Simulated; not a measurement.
CuO:

```xyz
4
Lattice="2.3056 -1.7296 0.0728 2.3158 1.7435 0.0481 -0.7081 -0.0390 5.1291" Properties=species:S:1:pos:R:3 pbc="T T T"
Cu    1.1008    0.8093    0.3341
Cu    1.1067   -0.5643    2.4735
O     1.8111   -0.4788    1.4095
O     1.8512    0.1962    3.6580
```

The cell isn't the ideal one: all atoms moved at random, sigma 0.25 Å a component, cell strained at random, sigma 0.03.

Base run:

| Item | Value |
| --- | --- |
| Program | unnamed code |
| Functional | PBE |
| Potentials or basis | built-in PAW earlier set |
| Cutoff | 1050 eV |
| Density cutoff | 4200 eV |
| k mesh | 10 × 10 × 5 |
| Occupations | fermi-dirac, width 0.05 eV |
| Spin | no spin polarisation |

Its results: band gap on the k mesh none (metal or under the smearing width); pressure 97.7 GPa; largest force 42.106 eV/Å.

Task: The run is repeated on the same cell with these changes: potentials or basis from built-in PAW earlier set to SSSP efficiency PAW; cutoff from 1050 eV to 1225 eV; density cutoff from 4200 eV to 12245 eV; valence electrons from 50 to 34. What comes out?

Result: Band gap on the k mesh none (metal or under the smearing width); pressure 100.8 GPa; largest force 43.681 eV/Å.

Caveats: the cell as given lies far from equilibrium; the run has no spin polarisation; semilocal functionals often make such compounds metallic where correlation or magnetic order opens a gap, which also shifts bond lengths; forces of over 1 eV/Å show positions far from the minimum, so gaps and moduli don't describe the material at rest.

Time and hardware: of two timed runs behind this (PBE band structure; inputs of 4 atoms), the shorter took 90 s of wall time and the longer 2.4 min, on 2 threads of Arm Neoverse V1. Launch command: `dft run input.yaml --threads 2 --pin off --max-ram 5632MiB --backend cpu --events-out ev --progress --plain --runs-dir out`. The hosts were shared with other jobs. The program was a development build.
